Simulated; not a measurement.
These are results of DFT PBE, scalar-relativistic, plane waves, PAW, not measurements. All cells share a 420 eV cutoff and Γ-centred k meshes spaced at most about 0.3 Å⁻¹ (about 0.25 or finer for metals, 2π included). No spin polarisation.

Temperature and zero-point effects are left out.

Question: Which of these relaxed structures of In₂Au is the lowest in energy?
A.

```xyz
3
Lattice="5.4521 0.0000 0.0000 0.0000 5.4521 0.0000 0.0000 0.0000 3.1517" Properties=species:S:1:pos:R:3 pbc="T T T"
In    0.0000    2.7261    0.0000
In    2.7261    0.0000    0.0000
Au    2.7261    2.7261    0.0000
```

B.

```xyz
3
Lattice="0.0000 3.3968 3.3968 3.3968 0.0000 3.3968 3.3968 3.3968 0.0000" Properties=species:S:1:pos:R:3 pbc="T T T"
In    3.3968    3.3968    3.3968
In    1.6984    1.6984    1.6984
Au    5.0952    5.0952    5.0952
```

C.

```xyz
3
Lattice="0.0000 3.3479 3.3479 3.3479 0.0000 3.3479 3.3479 3.3479 0.0000" Properties=species:S:1:pos:R:3 pbc="T T T"
In    5.0219    5.0219    5.0219
In    1.6740    1.6740    1.6740
Au    0.0000    0.0000    0.0000
```

D.

```xyz
3
Lattice="3.6326 0.0000 0.0000 -1.8163 3.1460 0.0000 0.0000 0.0000 6.3995" Properties=species:S:1:pos:R:3 pbc="T T T"
In    0.0000    2.0973    1.9555
In    1.8163    1.0487    4.4440
Au    0.0000    0.0000    0.0000
```

E.

```xyz
3
Lattice="4.5772 0.0000 0.0000 0.0000 4.5772 0.0000 0.0000 0.0000 3.7184" Properties=species:S:1:pos:R:3 pbc="T T T"
In    0.0000    2.2886    1.8592
In    2.2886    0.0000    1.8592
Au    0.0000    0.0000    0.0000
```

Answer: C. The next of these, D, lies 117 meV/atom higher. Forms: C fluorite type, Fm-3m; D cadmium iodide type, P-3m1; E P4/mmm; B F-43m; A P4/mmm. Counting all near atoms (those within 1.25 times the shortest distance at each site; a plus sign parts nearer from farther groups; a slash parts the counts of unlike sites): C has In 4+6, Au 8; D has In 3+3, Au 6; E has In 8, Au 8; B has In 8/4+6, Au 4+6; A has In 2+2, Au 4+2. Origin: A, B, D and E, invented; C, reached from a cell as deposited in COD, among other starts.

These runs have no spin–orbit coupling, which can matter for Au. Cells relaxed within their symmetry can be saddle points. Some structure types and database cells were kept out of the candidates from the start, so a known form may be missing.
